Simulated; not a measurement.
**Al$_{2}$O$_{3}$: generalised stacking fault**

Computed with an electronic-structure code, DFT r2SCAN, scalar-relativistic, plane waves, PAW. Settings: plane waves to 500 eV, k-mesh 6×6×3 (Γ-centred), Gaussian smearing 0.05 eV. No spin polarisation. Energies are free energies at this smearing, counted from the undisturbed cell; pressure is positive in compression.

Zero of the scan (relaxed at this level; this form isn't the usual structure):

```xyz
20
Lattice="-4.8018 0.0000 0.0000 -2.4009 -4.1585 0.0000 -2.4009 -1.3862 8.9369" Properties=species:S:1:pos:R:3 pbc="T T T"
Al   -4.0363   -2.3304    1.6189
Al   -1.6354   -0.9442    6.0874
Al   -4.0363   -2.3304    8.3216
Al   -6.4372   -3.7165    3.8531
Al   -1.6354   -0.9442    1.9753
Al   -6.4372   -3.7165    6.4438
Al   -4.0363   -2.3304    5.7310
Al   -6.4372   -3.7165    1.2625
O    -8.1452   -3.6295    7.0906
O    -3.3434   -0.8572    2.6222
O    -4.9656   -0.9937    0.6156
O    -4.9656   -3.7660    5.0841
O    -2.4140   -2.1939    0.6156
O    -4.8150   -0.8077    5.0841
O    -5.6586   -5.2392    7.0906
O    -5.6586   -2.4668    2.6222
O    -5.5079   -2.2809    7.0906
O    -3.1070   -3.6671    2.6222
O    -4.7293   -3.8035    0.6156
O    -2.3283   -2.4174    5.0841
```

The cut lies on the cell's a–b face, a (0 0 -1) plane (indices in the standard cell, whose axes needn't be the Cartesian ones shown) of area 19.97 Å², between layers 1.23 Å apart. Vector c is tilted by f times 1·a + 0·b (length 4.802 Å) with the atoms' Cartesian places fixed: one unrelaxed fault a cell.

| f | γ (mJ/m²) |
| --- | --- |
| 0.0000 | 0 |
| 0.1000 | 943 |
| 0.2000 | 4669 |
| 0.3000 | 8503 |
| 0.4000 | 6440 |
| 0.6000 | 2532 |
| 0.8000 | 1303 |

Predict the shear traction, the slope of γ along the slip (GPa) at each point.

```
     f shear traction, the slope of γ along the slip (GPa)
0.0000                                                  0.0
0.1000                                                 45.2
0.2000                                                103.7
0.3000                                                 22.7
0.4000                                                -79.5
0.6000                                                -10.7
0.8000                                                -16.2
```

Cost: 7 runs of about 12 core-minutes in all, on Intel Xeon Platinum 8375C (Ice Lake) (shared hosts).